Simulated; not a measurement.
## Polymorphs and borrowed structures of SnF4

SnF4 was placed in 3 structures, taken from a database of computed structures, borrowed from other compounds or built from prototypes, and relaxed with PBEsol and then r2SCAN+rVV10, symmetry kept. Energies are static, from a final single point; gaps are the least over its mesh and special points. Computed values for non-magnetic cells; some structures come from databases, others from prototypes and may be hypothetical.

| start | ends in | volume (Å³/atom) | energy, r2SCAN+rVV10 (meV/atom) | gap, r2SCAN+rVV10 (eV) | shaken (PBEsol) |
| --- | --- | --- | --- | --- | --- |
| MgP4 type (No. 14) | Pmna | 13.15 | 26 | 4.46 | returns (20 atoms) |
| NbCl4 type (No. 12) | Cmmm | 12.61 | 70 | 4.27 | returns (20 atoms) |
| database cell I4/mmm (5 atoms) | I4/mmm | 12.66 | 0 | 4.19 | returns (10 atoms) |

Energies count from the lowest cell; the last column tells what a randomly displaced small cell does when relaxed without symmetry, which tests only the distortions that fit it.

Of the symmetric cells the lowest is the one started from database cell I4/mmm (5 atoms), which ends in I4/mmm (No. 139), 26 meV an atom below the next (MgP4 type (No. 14)). Other structures, not tried here, could lie lower.

The cells in order of energy (the first three):
- database cell I4/mmm (5 atoms): I4/mmm, 12.66 Å³ an atom. Sn has 6 F at 1.89–2.03 Å; F has 1 Sn at 1.89 Å; F has 2 Sn at 2.03 Å.
- MgP4 type (No. 14): Pmna, 13.15 Å³ an atom. Around Sn lie 6 F at 1.89–2.05 Å; around F lie 2 Sn at 2.05 Å; around F lie 1 Sn at 1.89 Å.
- NbCl4 type (No. 12): Cmmm, 12.61 Å³ an atom. Around Sn lie 6 F at 1.90–2.06 Å; around F lie 2 Sn at 2.06 Å; around F lie 1 Sn at 1.90 Å.

The lowest symmetric cell:
```yaml
crystal:
  lattice:
    - [-2.03114, 2.03114, 3.83512]
    - [2.03114, -2.03114, 3.83512]
    - [2.03114, 2.03114, -3.83512]
  atoms:
    - { symbol: Sn, position: [0.00000, 0.00000, 0.00000] }
    - { symbol: F, position: [0.75375, 0.75375, 0.00000] }
    - { symbol: F, position: [0.50000, 0.00000, 0.50000] }
    - { symbol: F, position: [0.00000, 0.50000, 0.50000] }
    - { symbol: F, position: [0.24625, 0.24625, 0.00000] }
```

No spin-orbit coupling is included; it can move band edges with weight on the heavy atoms by tenths of an eV.

Wall times: r2SCAN+rVV10 single point (3 runs, 5 to 10 atoms), 17 to 50 s each on 2 threads; r2SCAN+rVV10 relaxation (3 runs, 5 to 10 atoms), 71 s to 3.8 min each on 2 threads; PBEsol relaxation (6 runs, 5 to 20 atoms), 33 s to 6.6 min each on 2 threads, plus one NVIDIA H100 GPU for 2 of the runs. They ran on 2 threads of AMD EPYC 7R13 (Zen 3) or Arm Neoverse V2, plus one NVIDIA H100 GPU for 2 of the runs. Launch command of the longest: `dft run input.yaml --threads 2 --pin off --max-ram 2211MiB --backend cpu --events-out ev --progress --plain --runs-dir out`. This isn't a like-for-like benchmark. The hosts were shared with other jobs. The program was a development build.
